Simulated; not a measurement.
## KCo₂Se₂: which magnetic state is lowest?

Computed with DFT PBE, scalar-relativistic, plane waves, PAW.

```
K Co Se
1.0
    -1.94881    1.94881    6.67027
     1.94881   -1.94881    6.67027
     1.94881    1.94881   -6.67027
K Co Se
1 2 2
Direct
  0.00000 0.00000 0.00000
  0.25000 0.75000 0.50000
  0.75000 0.25000 0.50000
  0.34907 0.34907 0.00000
  0.65093 0.65093 0.00000
```

```
plane-wave cutoff                               : 420 eV
Γ-centred k-mesh                                : 12×12×12
occupation rule                                 : Gaussian smearing, 0.1 eV
list of starting moments (μB, in atom order)    : 0 3 3 0 0
check for lower electronic states after the SCF : off
```

All runs keep this geometry, which isn't relaxed for the lowest state (largest force there 0.077 eV/Å, pressure -0.5 GPa) and needn't be a stable compound; relaxing each order can shift differences of a few meV. Signs run over the atoms with starting moments. The large starts are 0 4.5 4.5 0 0 μB. The small starts are 0 0.5 0.5 0 0 μB. Site moments are spin moments in atom-centred spheres that scale with the neighbour distance. The states are those that the runs reached from these starts; a lower one can exist.

Problem. Starts tried: no spin; ferromagnetic; large parallel starting moments; antiferromagnetic in the cell, signs +-; small parallel starting moments. Which state comes out lowest, and what are the moments?

Solution. The lowest state is ferromagnetic, reached from the start “ferromagnetic” and the start “large parallel starting moments” and the start “small parallel starting moments”, with site moments (μB) Co +0.95 (×2).

| start | ends | energy above lowest (meV/atom) | site moments (μB) | gap on mesh (eV) | P (GPa) |
| --- | --- | --- | --- | --- | --- |
| no spin | non-magnetic | 35.5 | none over 0.05 | metal | -1.6 |
| ferromagnetic | ferromagnetic | 0.00 | Co +0.95 (×2) | metal | -0.5 |
| large parallel starting moments | ferromagnetic | 0.00 | Co +0.95 (×2) | metal | -0.5 |
| antiferromagnetic in the cell, signs +- | non-magnetic | 35.5 | none over 0.05 | metal | -1.6 |
| small parallel starting moments | ferromagnetic | 0.00 | Co +0.95 (×2) | metal | -0.5 |

Cost: 5 runs of about 20 core-minutes in all, on Arm Neoverse V2 (shared hosts).